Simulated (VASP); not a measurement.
## LiO: equation of state with PBE

LiO:

```
CELL_PARAMETERS angstrom
2.53812 0.00000 0.00000
0.00000 2.53812 0.00000
0.00000 0.00000 2.53812
ATOMIC_POSITIONS crystal
O 0.00000 0.00000 0.00000
Li 0.50000 0.50000 0.50000
```

The cell comes from a database or a generator and needn't be the stable form of this composition.

```json
{
  "Program": "VASP 6.6.1",
  "Task": "equation of state",
  "Functional": "PBE",
  "Potentials or basis": "VASP PAW PBE potentials, release 64 (O, Li_sv)",
  "Cutoff": "520 eV",
  "k mesh": "10 × 10 × 10",
  "Occupations": "fermi-dirac, width 0.05 eV",
  "Spin": "no spin polarisation",
  "Further INCAR settings": "ALGO = Normal; EDIFF = 1e-07; NBANDS = 12"
}
```

The equilibrium volume is 7.74 Å³/atom and the bulk modulus is 89 GPa. The pressure derivative of the bulk modulus is 4.2.

Energy against volume, from the lowest point:
| volume (Å³/atom) | energy (meV/atom) |
| --- | --- |
| 7.685 | 0.00 |
| 7.848 | 0.28 |
| 8.012 | 2.33 |
| 8.175 | 5.98 |
| 8.339 | 11.10 |
| 8.502 | 17.46 |
| 8.666 | 24.99 |

All runs of the series together: 26 s on 1 thread of Intel(R) Xeon(R) 6975P-C (Granite Rapids), with other jobs on the host.

Caveat: the cutoff is under 1.25 times the usual one of these potentials, so pressure, stress and relaxed cells hold a basis-set (Pulay) error.
